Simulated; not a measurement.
## From the elastic tensor of HfS to moduli and sound speeds

Level of theory: DFT PBEsol, scalar-relativistic, plane waves, PAW. Plane waves to 420 eV; Γ-centred k mesh 12×12×12; Fermi-Dirac smearing of 0.15 eV. No spin polarisation.

It takes space group P-6m2 (No. 187, hexagonal). Conventional cell: a = 3.359 Å, b = 3.359 Å, c = 3.407 Å, α = 90.00°, β = 90.00°, γ = 120.00°. Hf (site symmetry -6m2) is surrounded by 6 S at 2.58 Å. S (site symmetry -6m2) is surrounded by 6 Hf at 2.58 Å.

In a metal, frequencies and elastic constants depend on the k mesh and the smearing, soft modes and shear constants most. Spin–orbit coupling is left out, which matters for heavy elements. A semilocal functional can close a gap that the real compound has.

Relaxed-ion constants (GPa, on the Cartesian axes of the calculation):
```
254.2  98.7 119.4   0.0   0.0   0.0
 98.7 254.2 119.4   0.0   0.0   0.0
119.4 119.4 304.3   0.0   0.0   0.0
  0.0   0.0   0.0 155.1   0.0   0.0
  0.0   0.0   0.0   0.0 155.1   0.0
  0.0   0.0   0.0   0.0   0.0  77.7
```

Density 10.504 g/cm³; 2 atoms in 33.29 Å³.

The values that follow are for a polycrystal of randomly turned grains, by Hill's mean where one number stands.

```
Bulk modulus, Voigt / Reuss / Hill          : 165.3 / 163.0 / 164.1 GPa
Shear modulus, Voigt / Reuss / Hill         : 109.3 / 97.7 / 103.5 GPa
Young's modulus                             : 256 GPa
Poisson ratio                               : 0.240
Pugh ratio B/G                              : 1.59 (under 1.75, the rule of thumb for brittle)
Universal anisotropy index                  : 0.61
Longitudinal and transverse sound speeds    : 5363 and 3138 m/s
Debye temperature from the mean sound speed : 406 K
```

Whether HfS exists in this form wasn't checked.

The elastic anisotropy of HfS lies mainly in shear: C44, at 155.1 GPa, is about twice C66, at 77.7 GPa, while C33 exceeds C11 more modestly. The trigonal-prismatic framework offers a plausible explanation. Sliding the basal layers past one another stretches and compresses the inclined Hf–S bonds directly, whereas shear within the plane loads them less effectively. Symmetry adds to the contrast, since in-plane shear can be partly relieved by a relative displacement of the Hf and S sublattices, a relaxation forbidden to linear order for the C44 strain. How much each effect contributes can't be read from the relaxed-ion constants alone. The substantial shear stiffness suggests directional Hf d–S p bonding alongside whatever metallic Hf–Hf interaction the remaining d electrons provide.

The tensor meets the Born criteria for a hexagonal crystal, so the calculated structure resists any small homogeneous strain. That doesn't exclude an instability at finite wavevector, and the low Pugh ratio is only an indication of brittleness, as fracture also depends on cleavage energies and dislocation mobility.
